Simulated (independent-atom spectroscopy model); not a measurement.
# RbTe₆: electron backscattering and penetration

Material: RbTe₆, density 5.34 g/cm³ (from a DFT-relaxed cell). Monte Carlo simulation with 6000 electron tracks, free-atom Dirac elastic cross sections and the Joy-Luo stopping power; no straggling, secondaries or channelling.

Input settings:

```yaml
task: "sem"
elements: ["Rb", "Te"]
counts: [1, 6]
density: 5.34   # g/cm^3
beam_energy: [7, 20, 30]   # keV
tilt: 30   # deg
```

Beam tilt 30° from the normal.

| beam (keV) | backscatter coefficient | mean exit energy / beam energy | depth holding 99 % of tracks (nm) | median deposition depth (nm) | radius holding 90 % of exits (nm) |
| --- | --- | --- | --- | --- | --- |
| 7 | 0.44 | 0.74 | 350 | 97 | 190 |
| 20 | 0.45 | 0.76 | 1800 | 510 | 1000 |
| 30 | 0.44 | 0.77 | 3400 | 1000 | 1900 |

Run: 2.1 s of CPU time on 1 thread of Intel(R) Xeon(R) Processor @ 2.60GHz (shared host), peak memory 0.87 GiB.
